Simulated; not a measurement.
# All-electron card of NbPd3

```
Nb Pd
1.0
    -1.93500    1.93500    3.98000
     1.93500   -1.93500    3.98000
     1.93500    1.93500   -3.98000
Nb Pd
1 3
Cartesian
  0.0000 0.0000 0.0000
  0.0000 1.9350 1.9900
  1.9350 0.0000 1.9900
  0.0000 0.0000 3.9800
```

Atom numbers follow the list: Nb1, Pd2, Pd3, Pd4.

Conventional cell: a = 3.870 Å, b = 3.870 Å, c = 7.960 Å, α = 90.00°, β = 90.00°, γ = 90.00°. Nb (atom 1) is surrounded by 12 Pd at 2.74 to 2.78 Å. Pd (atom 2) has 8 Pd at 2.74 to 2.78 Å and 4 Nb at 2.78 Å as nearest neighbours. Around Pd (atom 4) lie 4 Nb at 2.74 Å and 8 Pd at 2.78 Å.

The geometry is COD entry 1522416, unchecked; take it as a test cell.

Spin polarisation is left out, and whether a magnetic state lies lower isn't shown here.

Levels of theory: DFT, LDA, all-electron LAPW, scalar-relativistic; DFT, LDA, PAW with the program's default frozen-core files, scalar-relativistic.

For LAPW: a Γ-centred 15×15×15 k mesh, Fermi–Dirac smearing of 0.03 eV, basis error target 0.5 meV/atom, no spin polarisation. PAW takes a cutoff of 420 eV at this cell (files made with PBE, cores remade for this functional). The runs share mesh, smearing and spin set-up. Values come from LAPW unless marked.

| Quantity | Value |
| --- | --- |
| Bader charges (from the PAW run) | Nb1 +1.39, Pd2 -0.45, Pd4 -0.48 e |
| Volume per atom | 14.90 Å³ |

(1) Löwdin charges (with 1.28 e of the cell spilling out of the atomic basis, so their sizes and signs hang on that basis): what does the calculation give?

(2) Pressure at this cell: what does the calculation give?

(3) Band gap: what does the calculation give?

(4) Give the computed value. Density of states at the Fermi level (0.2 eV bin).

(5) Stress xx, yy, zz (compression positive): what does the calculation give?

Results:

(1) Nb1 -0.98, Pd2 0.76, Pd4 0.75 e.

(2) -4.41 GPa.

(3) none: with an odd electron count and no spin polarisation the bands can't all be full, a metal in this set-up (in compounds, spin order or a distortion in a larger cell can open a gap).

(4) 1.86 states/eV per cell.

(5) -4.33, -4.33, -4.56 GPa.

Cost: of two timed runs behind this (inputs of 4 atoms), the shorter needed 76 s of wall time and the longer 11 min, on one thread of Arm Neoverse V1. Launch command: `dft run input.yaml --threads 1 --pin off --max-ram 4096MiB --backend cpu --events-out ev --progress --plain --runs-dir out`. The hosts were shared with other jobs. The program was a development build.
